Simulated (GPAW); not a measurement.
Crystal: NbC (Niobocarbide).

```
Nb C
1.0
     0.00000    2.23455    2.23455
     2.23455    0.00000    2.23455
     2.23455    2.23455    0.00000
Nb C
1 1
Direct
  0.00000 0.00000 0.00000
  0.50000 0.50000 0.50000
```

```yaml
Program: GPAW 26.7.0
Task: relaxation of cell and atoms
Functional: RPBE
Potentials_or_basis: the program's PAW data sets (release 1.2.1) made for this functional
Cutoff: 800 eV
Basis: pw
k_mesh: 10 × 10 × 10
Occupations: fermi-dirac, width 0.05 eV
Spin: no spin polarisation
```

At the start: pressure 5.9 GPa; volume 11.16 Å³/atom.

How do energy, volume and symmetry change on relaxing?

Over 3 steps the energy falls by 4.3 meV/atom and the volume is 11.38 Å³/atom (+1.9 %); space group Fm-3m (No. 225, to 0.05 Å).

The path:
```csv
step,energy change (eV),largest force (eV/Å),pressure (GPa),volume (Å³)
1,0.0000,0.0000,5.93,22.32
2,-0.0059,0.0000,3.18,22.51
3,-0.0085,0.0000,0.07,22.75
```

Final structure:
```xyz
2
Lattice="0.0000 2.2490 2.2490 2.2490 0.0000 2.2490 2.2490 2.2490 0.0000" Properties=species:S:1:pos:R:3 pbc="T T T"
Nb    0.0000    0.0000    0.0000
C     2.2490    2.2490    2.2490
```

Caveat: the real-space grid changes only in steps as the cell moves.

The RPBE cell relaxation behind this (2 atoms in its input) took 65 s (wall time) on one thread of Arm Neoverse V1. The host was shared with other jobs, which can slow a run.
